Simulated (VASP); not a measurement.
# HfGeTe (P4/nmm) in VASP: further runs, part 2 of 2

VASP 6.6.1. The steps go on from the part before.

### Step 3. Single point, PBEsol

run.py

```python
from ase.calculators.vasp import Vasp
from ase.dft.bandgap import bandgap
from ase.io import read

atoms = read('HfGeTe.cif')
calc = Vasp(
    directory='calc',
    xc='pbesol',
    pp='PBE',
    setups='gw',
    prec='Accurate',
    encut=550,
    ediff=1e-06,
    ismear=0,
    sigma=0.1,
    lreal=False,
    lasph=True,
    nelm=60,
    algo='Normal',
    isif=2,
    lwave=False,
    lcharg=False,
    kpts=[7, 7, 3],
    gamma=True,
    nbands=41,
)
atoms.calc = calc

print('energy (eV):', atoms.get_potential_energy())
print('free energy (eV):', atoms.get_potential_energy(force_consistent=True))
print('forces (eV/A):')
print(atoms.get_forces())
print('stress (eV/A^3, Voigt):', atoms.get_stress())
print('Fermi level (eV):', calc.get_fermi_level())
gap, top, bottom = bandgap(calc)
print('band gap (eV):', gap, 'from (spin, k, band)', top, 'to', bottom)
```

HfGeTe.cif

```cif
data_HfGeTe
_cell_length_a 3.87000000
_cell_length_b 3.87000000
_cell_length_c 8.50000000
_cell_angle_alpha 90.00000000
_cell_angle_beta 90.00000000
_cell_angle_gamma 90.00000000
_space_group_name_H-M_alt 'P1'
_space_group_name_Hall 'P 1'
_space_group_IT_number 1
loop_
_space_group_symop_operation_xyz
'x,y,z'
loop_
_atom_site_label
_atom_site_type_symbol
_atom_site_symmetry_multiplicity
_atom_site_Wyckoff_symbol
_atom_site_fract_x
_atom_site_fract_y
_atom_site_fract_z
_atom_site_occupancy
Hf1 Hf 1 a 0.5000000000 0.0000000000 0.7590000000 1
Hf2 Hf 1 a 0.0000000000 0.5000000000 0.2410000000 1
Te1 Te 1 a 0.5000000000 0.0000000000 0.3800000000 1
Te2 Te 1 a 0.0000000000 0.5000000000 0.6200000000 1
Ge1 Ge 1 a 0.5000000000 0.5000000000 0.0000000000 1
Ge2 Ge 1 a 0.0000000000 0.0000000000 0.0000000000 1
```

Potentials or basis: VASP PAW PBE potentials, release 64 (Hf_sv_GW, Te_GW, Ge_d_GW).

The run is started by

```console
$ python run.py
```

The log of the run:

```text
energy (eV): -48.05241364
free energy (eV): -48.05512766
forces (eV/A):
[[-0.          0.         -0.67494275]
 [ 0.         -0.          0.67494275]
 [ 0.          0.         -0.19683159]
 [ 0.         -0.          0.19683159]
 [ 0.          0.         -0.        ]
 [ 0.          0.         -0.        ]]
stress (eV/A^3, Voigt): [ 0.01761972  0.01761972  0.00940014 -0.          0.         -0.        ]
Fermi level (eV): 8.3314205
band gap (eV): 0.0 from (spin, k, band) (None, None, None) to (None, None, None)
```

OUTCAR:

```text
ENCUT = 550.000000
   EDIFF = 1.00e-06
   GGA = PS
   PREC = Accurate
   ISIF = 2
   ISMEAR = 0
   NELM = 60
   LASPH = .TRUE.
   LREAL = .FALSE.

 ion  position               nearest neighbor table
   1  0.500  0.000  0.759-   5 2.82   6 2.82   5 2.82   6 2.82   4 2.98   4 2.98   4 2.98   4 2.98
                             3 3.22
   2  0.000  0.500  0.241-   5 2.82   6 2.82   6 2.82   5 2.82   3 2.98   3 2.98   3 2.98   3 2.98
                             4 3.22
[... 1098 lines left out ...]
  energy-cutoff  :      550.00
  volume of cell :      127.30
      direct lattice vectors                 reciprocal lattice vectors
     3.870000000  0.000000000  0.000000000     0.258397933  0.000000000  0.000000000
     0.000000000  3.870000000  0.000000000     0.000000000  0.258397933  0.000000000
     0.000000000  0.000000000  8.500000000     0.000000000  0.000000000  0.117647059

 POSITION                                       TOTAL-FORCE (eV/Angst)
 -----------------------------------------------------------------------------------
      1.93500      0.00000      6.45150        -0.000000      0.000000     -0.674943
      0.00000      1.93500      2.04850         0.000000     -0.000000      0.674943
      1.93500      0.00000      3.23000         0.000000      0.000000     -0.196832
      0.00000      1.93500      5.27000         0.000000     -0.000000      0.196832
      1.93500      1.93500      0.00000         0.000000      0.000000     -0.000000
      0.00000      0.00000      0.00000         0.000000      0.000000     -0.000000
 -----------------------------------------------------------------------------------
    total drift:                                0.000000      0.000000     -0.000000

  FREE ENERGIE OF THE ION-ELECTRON SYSTEM (eV)
  ---------------------------------------------------
  free  energy   TOTEN  =       -48.0551276591 eV

  energy  without entropy=      -48.0496996146  energy(sigma->0) =      -48.05241364
```

INCAR:

```text
ENCUT = 550.000000
SIGMA = 0.100000
EDIFF = 1.00e-06
ALGO = Normal
GGA = PS
PREC = Accurate
ISIF = 2
ISMEAR = 0
NBANDS = 41
NELM = 60
LASPH = .TRUE.
LCHARG = .FALSE.
LWAVE = .FALSE.
LREAL = .FALSE.
```

Wall time 97 s (1 thread of Intel Xeon Platinum 8559C (Emerald Rapids), shared host); peak memory 0.32 GiB.

Results:

- Free energy: -48.0551 eV
- Pressure: -2.4 GPa
- Largest force: 0.675 eV/Å
- Band gap on the k mesh: none (metal or under the smearing width)

Forces in eV/Å, atoms in the order of the input:
```
Hf   0.000  0.000 -0.675
Hf   0.000  0.000  0.675
Te   0.000  0.000 -0.197
Te   0.000  0.000  0.197
Ge   0.000  0.000  0.000
Ge   0.000  0.000  0.000
```

Stress tensor (GPa, compression positive):
```
-2.82  0.00  0.00
 0.00 -2.82  0.00
 0.00  0.00 -1.51
```

Caveat: the PAW data sets were made with another functional, which shifts forces and pressure a little. The run has no spin-orbit coupling, so splittings on Hf, Te are missing.

### Step 4. Single point, PBE+dDsC, spin-orbit coupling, no magnetisation (cell strained at random at fixed volume)

INCAR

```
PREC     = Accurate       # precision mode
ENCUT    = 520            # plane-wave cutoff, eV
EDIFF    = 1E-6           # SCF threshold, eV
ISMEAR   = -1             # smearing method
SIGMA    = 0.1            # smearing width, eV
LREAL    = False          # projectors in reciprocal space
LASPH    = True           # aspherical terms in the spheres
NELM     = 100            # most SCF steps
ALGO     = Normal         # electronic algorithm
ISIF     = 2              # what is computed and relaxed
LWAVE    = False          # write WAVECAR
LCHARG   = True           # write CHGCAR
MAGMOM   = 0 0 0 0 0 0 0 0 0 0 0 0 0 0 0 0 0 0 # initial moments
LORBIT   = 11             # projections on sites
LSORBIT  = True           # spin-orbit coupling
GGA_COMPAT= False        
LMAXMIX  = 4              # l up to which the mixer works
GGA      = PE             # functional
IVDW     = 4              # dispersion correction
LVHAR    = True
```

KPOINTS

```
regular mesh
0
Gamma
  5 5 3
```

POSCAR

```
HfGeTe
1.0
    3.8282230000      0.0138340000      0.0103680000
    0.0138340000      3.9133330000      0.0132610000
    0.0227730000      0.0291260000      8.4978770000
Hf Te Ge
2 2 2
Direct
    0.5000000000      0.0000000000      0.7590000000
    0.0000000000      0.5000000000      0.2410000000
    0.5000000000      0.0000000000      0.3800000000
    0.0000000000      0.5000000000      0.6200000000
    0.5000000000      0.5000000000      0.0000000000
    0.0000000000      0.0000000000      0.0000000000
```

Potentials or basis: VASP PAW PBE potentials, release 54 (Hf_pv, Te, Ge_d).

The run is started by

```console
$ cat potpaw_PBE.54/Hf_pv/POTCAR potpaw_PBE.54/Te/POTCAR potpaw_PBE.54/Ge_d/POTCAR > POTCAR
$ mpirun -np 1 vasp_ncl > vasp.out
```

OUTCAR:

```text
PREC = Accurate
   ENCUT = 520
   EDIFF = 1E-6
   ISMEAR = -1
   LREAL = False
   LASPH = True
   NELM = 100
   ISIF = 2
   LORBIT = 11
   LSORBIT = True
   GGA = PE
   IVDW = 4
  IVDW =   4

 ion  position               nearest neighbor table
   1  0.500  0.000  0.759-   6 2.80   6 2.81   5 2.82   5 2.84   4 2.97   4 2.97   4 2.98   4 3.00
                             3 3.22
   2  0.000  0.500  0.241-   5 2.80   5 2.81   6 2.82   6 2.84   3 2.97   3 2.97   3 2.98   3 3.00
                             4 3.22
   3  0.500  0.000  0.380-   2 2.97   2 2.97   2 2.98   2 3.00   1 3.22   4 3.40   4 3.41   4 3.41
                             4 3.44
   4  0.000  0.500  0.620-   1 2.97   1 2.97   1 2.98   1 3.00   2 3.22   3 3.40   3 3.41   3 3.41
                             3 3.44
   5  0.500  0.500  0.000-   6 2.73   6 2.73   6 2.75   6 2.75   2 2.80   2 2.81   1 2.82   1 2.84

   6  0.000  0.000  0.000-   5 2.73   5 2.73   5 2.75   5 2.75   1 2.80   1 2.81   2 2.82   2 2.84

  LATTYP: Found a triclinic cell.
 ALAT       =     3.9133799206
 B/A-ratio  =     0.9782495217
 C/A-ratio  =     2.1715135254
 COS(alpha) =     0.0054004315
 COS(beta)  =     0.0068254429
 COS(gamma) =     0.0071577998
[... 2177 lines left out ...]
 l=   2
     0.0000000    -0.0001785     0.0000000    -0.0001787    -0.0007396
    -0.0001785     0.0000000    -0.0005433    -0.0001735    -0.0001750
     0.0000000    -0.0005433     0.0000000    -0.0005405     0.0000000
    -0.0001787    -0.0001735    -0.0005405     0.0000000    -0.0001741
    -0.0007396    -0.0001750     0.0000000    -0.0001741     0.0000000
 l=   3
     0.0000000     0.0000000     0.0000000     0.0000000     0.0000000     0.0000000     0.0000000
     0.0000000     0.0000000     0.0000000     0.0000000     0.0000000     0.0000000     0.0000000
     0.0000000     0.0000000     0.0000000     0.0000000     0.0000000     0.0000000     0.0000000
     0.0000000     0.0000000     0.0000000     0.0000000     0.0000000     0.0000000     0.0000000
     0.0000000     0.0000000     0.0000000     0.0000000     0.0000000     0.0000000     0.0000000
     0.0000000     0.0000000     0.0000000     0.0000000     0.0000000     0.0000000     0.0000000
     0.0000000     0.0000000     0.0000000     0.0000000     0.0000000     0.0000000     0.0000000

 total charge

# of ion       s       p       d       tot
------------------------------------------
    1        0.278   6.403   1.614   8.295
    2        0.278   6.403   1.614   8.295
    3        1.362   2.043   0.056   3.461
    4        1.362   2.043   0.056   3.461
    5        1.143   1.233  10.033  12.409
    6        1.143   1.233  10.033  12.409
--------------------------------------------------
tot          5.566  19.358  23.406  48.330

 magnetization (x)

# of ion       s       p       d       tot
------------------------------------------
    1        0.000   0.000   0.000   0.000
    2        0.000   0.000   0.000   0.000
    3        0.000  -0.000   0.000  -0.000
    4        0.000  -0.000   0.000  -0.000
    5        0.000   0.000  -0.000   0.000
    6        0.000   0.000  -0.000   0.000
--------------------------------------------------
tot          0.000  -0.000   0.000   0.000

 magnetization (y)

# of ion       s       p       d       tot
------------------------------------------
    1       -0.000  -0.000  -0.000  -0.000
    2       -0.000  -0.000  -0.000  -0.000
    3        0.000   0.000  -0.000   0.000
    4        0.000   0.000  -0.000   0.000
    5       -0.000   0.000  -0.000  -0.000
    6       -0.000   0.000  -0.000  -0.000
--------------------------------------------------
tot          0.000   0.000  -0.000  -0.000

 magnetization (z)

# of ion       s       p       d       tot
------------------------------------------
    1        0.000   0.000   0.000   0.000
    2        0.000   0.000   0.000   0.000
    3       -0.000  -0.000   0.000  -0.000
    4       -0.000  -0.000   0.000  -0.000
    5       -0.000  -0.000   0.000  -0.000
    6       -0.000  -0.000   0.000  -0.000
--------------------------------------------------
tot         -0.000  -0.000   0.000  -0.000
```

Run time: 8.2 min. Hardware: 1 thread of Intel Xeon Platinum 8559C (Emerald Rapids), shared host; peak memory 0.75 GiB.

What came out:

```yaml
Free_energy: -42.1989 eV
Pressure: 0.0 GPa
Largest_force: 0.691 eV/Å
Valence_electrons_inside_the_program's_atomic_spheres: Hf 8.29; Te 3.46; Ge 12.41
Hirshfeld_charges: Hf +0.29; Te -0.12; Ge -0.17 e
Dispersion_energy_per_atom: -0.259 eV
```

Forces on the atoms (eV/Å):
```
Hf   0.011  0.005 -0.691
Hf  -0.011 -0.005  0.691
Te   0.002  0.002 -0.213
Te  -0.002 -0.002  0.213
Ge   0.041 -0.017 -0.102
Ge  -0.041  0.017  0.102
```
